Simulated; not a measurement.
What moves the gap on the k mesh of SrO?

```
CELL_PARAMETERS angstrom
0.00000 2.56980 2.56980
2.56980 0.00000 2.56980
2.56980 2.56980 0.00000
ATOMIC_POSITIONS crystal
Sr 0.00000 0.00000 0.00000
O 0.50000 0.50000 0.50000
```

Atoms are numbered in the order listed.

The cell is COD entry 1100027, as deposited and not checked against the literature; nothing was relaxed. It is an old determination, and later ones may differ.

All numbers below come from an electronic-structure code, DFT, PBE, all-electron LAPW, scalar-relativistic.

Settings: a Γ-centred 8×8×8 k mesh, Fermi–Dirac smearing of 0.02 eV, basis error target 0.25 meV/atom, no spin polarisation.

Semilocal functionals give too small gaps.

In this reference run the gap on the k mesh is 3.31 eV. Each change below is made alone, on the same k mesh, with fractional coordinates held unless an atom is moved; x, y and z are the Cartesian axes.

Question: Order the changes by the shift of the gap on the k mesh, most negative first.
A. atom 2 (O) moved by (0.1155, 0.1155, 0.1155) Å
B. functional pbesol
C. functional r2scan
D. volume scaled by 1.04
E. volume scaled by 0.95
F. z strained by -1 % at fixed volume

Answer: B (-0.11 eV), F (-0.07 eV), E (-0.03 eV), D (+0.02 eV), A (+0.31 eV), C (+0.48 eV).

Run times: 7 timed runs behind this (inputs of 2 atoms) took 5.8 to 24 s of wall time each (median 11 s), on one thread of Arm Neoverse V1 or Intel Xeon Platinum 8488C (Sapphire Rapids), where recorded. Some hosts were shared, and the program was a development build.
